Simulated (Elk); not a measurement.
**MnBr2 (R-3m): Fourier components of the computed spin density**

```
CELL_PARAMETERS angstrom
1.93725 1.11847 6.60320
-1.93725 1.11847 6.60320
0.00000 -2.23694 6.60320
ATOMIC_POSITIONS crystal
Mn 0.00000 0.00000 0.00000
Br 0.74261 0.74261 0.74261
Br 0.25739 0.25739 0.25739
```

The geometry is a structure from the Materials Project, held fixed and not relaxed.

Settings: LDA, 6×6×6 k mesh, Fermi–Dirac smearing of 0.02 eV. Elk is version 11.2.3 with local patches, all-electron APW+lo. Site moments are integrated in spheres about the atoms. Seed fields start moments on Mn1↑.

Site moments (μB): Mn1 4.40, Br2 0.12, Br3 0.12. Cell moment 5.00 μB.

F_M is the Fourier component of the spin density over the cell (no orbital part, no thermal factor), F_c that of the electron density; indices refer to the reciprocal vectors of the cell shown.

```json
{"h k l": "0 0 0", "equivalent reflections": "1", "sin θ/λ (1/Å)": "0.000", "size of F_M (μB/cell)": "5.000", "size of F_c (e/cell)": "95.00"}
{"h k l": "1 1 1", "equivalent reflections": "2", "sin θ/λ (1/Å)": "0.076", "size of F_M (μB/cell)": "4.318", "size of F_c (e/cell)": "32.84"}
{"h k l": "0 1 0", "equivalent reflections": "6", "sin θ/λ (1/Å)": "0.151", "size of F_M (μB/cell)": "3.529", "size of F_c (e/cell)": "17.95"}
{"h k l": "-2 -2 -2", "equivalent reflections": "2", "sin θ/λ (1/Å)": "0.151", "size of F_M (μB/cell)": "3.369", "size of F_c (e/cell)": "37.08"}
{"h k l": "1 1 0", "equivalent reflections": "6", "sin θ/λ (1/Å)": "0.157", "size of F_M (μB/cell)": "3.331", "size of F_c (e/cell)": "38.88"}
{"h k l": "1 1 2", "equivalent reflections": "6", "sin θ/λ (1/Å)": "0.180", "size of F_M (μB/cell)": "3.265", "size of F_c (e/cell)": "76.18"}
{"h k l": "1 2 2", "equivalent reflections": "6", "sin θ/λ (1/Å)": "0.195", "size of F_M (μB/cell)": "2.983", "size of F_c (e/cell)": "6.19"}
{"h k l": "-3 -3 -3", "equivalent reflections": "2", "sin θ/λ (1/Å)": "0.227", "size of F_M (μB/cell)": "2.593", "size of F_c (e/cell)": "3.62"}
{"h k l": "-2 -2 -3", "equivalent reflections": "6", "sin θ/λ (1/Å)": "0.231", "size of F_M (μB/cell)": "2.539", "size of F_c (e/cell)": "34.91"}
{"h k l": "2 3 3", "equivalent reflections": "6", "sin θ/λ (1/Å)": "0.251", "size of F_M (μB/cell)": "2.356", "size of F_c (e/cell)": "65.00"}
{"h k l": "0 -1 1", "equivalent reflections": "6", "sin θ/λ (1/Å)": "0.258", "size of F_M (μB/cell)": "2.282", "size of F_c (e/cell)": "67.73"}
{"h k l": "-1 0 -2", "equivalent reflections": "12", "sin θ/λ (1/Å)": "0.269", "size of F_M (μB/cell)": "2.136", "size of F_c (e/cell)": "23.63"}
{"h k l": "4 3 3", "equivalent reflections": "6", "sin θ/λ (1/Å)": "0.293", "size of F_M (μB/cell)": "1.858", "size of F_c (e/cell)": "26.99"}
{"h k l": "1 1 -1", "equivalent reflections": "6", "sin θ/λ (1/Å)": "0.299", "size of F_M (μB/cell)": "1.847", "size of F_c (e/cell)": "13.52"}
{"h k l": "2 1 3", "equivalent reflections": "12", "sin θ/λ (1/Å)": "0.299", "size of F_M (μB/cell)": "1.806", "size of F_c (e/cell)": "30.03"}
{"h k l": "0 -2 0", "equivalent reflections": "6", "sin θ/λ (1/Å)": "0.302", "size of F_M (μB/cell)": "1.774", "size of F_c (e/cell)": "31.55"}
{"h k l": "-4 -4 -4", "equivalent reflections": "2", "sin θ/λ (1/Å)": "0.303", "size of F_M (μB/cell)": "1.806", "size of F_c (e/cell)": "55.91"}
{"h k l": "0 2 2", "equivalent reflections": "6", "sin θ/λ (1/Å)": "0.315", "size of F_M (μB/cell)": "1.708", "size of F_c (e/cell)": "61.17"}
{"h k l": "-4 -4 -3", "equivalent reflections": "6", "sin θ/λ (1/Å)": "0.315", "size of F_M (μB/cell)": "1.684", "size of F_c (e/cell)": "38.12"}
{"h k l": "-1 -1 -3", "equivalent reflections": "6", "sin θ/λ (1/Å)": "0.324", "size of F_M (μB/cell)": "1.547", "size of F_c (e/cell)": "4.67"}
{"h k l": "-4 -2 -3", "equivalent reflections": "12", "sin θ/λ (1/Å)": "0.344", "size of F_M (μB/cell)": "1.411", "size of F_c (e/cell)": "3.59"}
{"h k l": "3 1 3", "equivalent reflections": "6", "sin θ/λ (1/Å)": "0.346", "size of F_M (μB/cell)": "1.435", "size of F_c (e/cell)": "28.66"}
{"h k l": "-4 -2 -2", "equivalent reflections": "6", "sin θ/λ (1/Å)": "0.360", "size of F_M (μB/cell)": "1.258", "size of F_c (e/cell)": "55.11"}
{"h k l": "-4 -4 -5", "equivalent reflections": "6", "sin θ/λ (1/Å)": "0.360", "size of F_M (μB/cell)": "1.303", "size of F_c (e/cell)": "10.80"}
{"h k l": "5 5 5", "equivalent reflections": "2", "sin θ/λ (1/Å)": "0.379", "size of F_M (μB/cell)": "1.189", "size of F_c (e/cell)": "41.00"}
{"h k l": "4 5 5", "equivalent reflections": "6", "sin θ/λ (1/Å)": "0.383", "size of F_M (μB/cell)": "1.162", "size of F_c (e/cell)": "20.43"}
{"h k l": "2 4 4", "equivalent reflections": "6", "sin θ/λ (1/Å)": "0.391", "size of F_M (μB/cell)": "1.119", "size of F_c (e/cell)": "24.44"}
{"h k l": "-2 1 0", "equivalent reflections": "12", "sin θ/λ (1/Å)": "0.395", "size of F_M (μB/cell)": "1.066", "size of F_c (e/cell)": "11.25"}
{"h k l": "1 -1 -2", "equivalent reflections": "12", "sin θ/λ (1/Å)": "0.397", "size of F_M (μB/cell)": "1.071", "size of F_c (e/cell)": "28.51"}
{"h k l": "4 5 3", "equivalent reflections": "12", "sin θ/λ (1/Å)": "0.398", "size of F_M (μB/cell)": "1.027", "size of F_c (e/cell)": "48.57"}
{"h k l": "1 0 3", "equivalent reflections": "12", "sin θ/λ (1/Å)": "0.407", "size of F_M (μB/cell)": "0.978", "size of F_c (e/cell)": "53.46"}
{"h k l": "-5 -3 -3", "equivalent reflections": "6", "sin θ/λ (1/Å)": "0.407", "size of F_M (μB/cell)": "0.969", "size of F_c (e/cell)": "33.02"}
{"h k l": "0 -2 -3", "equivalent reflections": "12", "sin θ/λ (1/Å)": "0.414", "size of F_M (μB/cell)": "0.965", "size of F_c (e/cell)": "3.29"}
{"h k l": "-6 -5 -5", "equivalent reflections": "6", "sin θ/λ (1/Å)": "0.430", "size of F_M (μB/cell)": "0.856", "size of F_c (e/cell)": "41.78"}
{"h k l": "4 1 2", "equivalent reflections": "12", "sin θ/λ (1/Å)": "0.432", "size of F_M (μB/cell)": "0.846", "size of F_c (e/cell)": "25.01"}
{"h k l": "3 4 1", "equivalent reflections": "12", "sin θ/λ (1/Å)": "0.443", "size of F_M (μB/cell)": "0.795", "size of F_c (e/cell)": "48.71"}
```

Q: One atom carries nearly all of the moment. What form factor |F_M|/|F_M(000)| does (1 1 0) give?

A: 0.67 at sin θ/λ = 0.157 1/Å.

Elk makes no search for lower states. These are results for the start and cell typed. The real compound can order otherwise, in a larger cell, or not at all, since semilocal functionals without spin fluctuations often overstate magnetism; near a collapse of the moment, mesh and smearing move it by tens of per cent.

The Elk run behind this (3 atoms in its input) took 2.5 min (wall time) on 2 threads of AMD EPYC 7571. Launch command: `OMP_NUM_THREADS=2 elk`. The host was shared, so the time is rough.
